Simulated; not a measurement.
**Is this structure of ScPd3 stable?**

Atoms and cell were relaxed at zero pressure (5.3 % in volume from the start). The relaxed cell:

```
CELL_PARAMETERS angstrom
4.00745 0.00000 0.00000
0.00000 4.00745 0.00000
0.00000 0.00000 4.00745
ATOMIC_POSITIONS crystal
Pd 0.00000 0.50000 0.50000
Pd 0.50000 0.00000 0.50000
Pd 0.50000 0.50000 0.00000
Sc 0.00000 0.00000 0.00000
```

Space group Pm-3m (No. 221); conventional cell a = 4.007 Å, b = 4.007 Å, c = 4.007 Å, α = 90.00°, β = 90.00°, γ = 90.00°.

Method: PBE, PAW datasets, plane waves to 420 eV, 9×9×9 Γ-centred mesh, fermi-dirac occupations of width 0.100 eV. Spin: none; no U, no spin-orbit coupling.

Q: What is its formation energy?

A: -0.845 eV an atom at 0 K against the elements' lowest computed crystals and the free molecules of gases, with no empirical correction.

Q: Does it lie on the convex hull?

A: Among the phases that we computed and relaxed alike, the lowest mixture with other formulas is 50 % Pd + 50 % ScPd (shares of atoms). The cell lies 398 meV an atom below it, so this formula doesn't split. No lower structure of the same formula is in the table beyond the error of 20 meV, so it is stable at this level.

The start was: a database entry at a slightly scaled volume.

Caveats: differences under 20 meV an atom lie within the error of meshes and cutoff; no moments were allowed, so a magnetic state may lie lower; the relaxation keeps the start's symmetry, so a distorted cell may lie lower.

Timing: the run behind this (4 atoms in its input) needed 33 s (wall time) on 2 threads of AMD EPYC 7R43 (Zen 3), with a peak memory of 0.43 GiB. The command was `dft run input.yaml --threads 2 --pin off --max-ram 2560MiB --backend cpu --events-out ev --progress --plain --runs-dir out`. The host was shared with other jobs. The program was a development build.
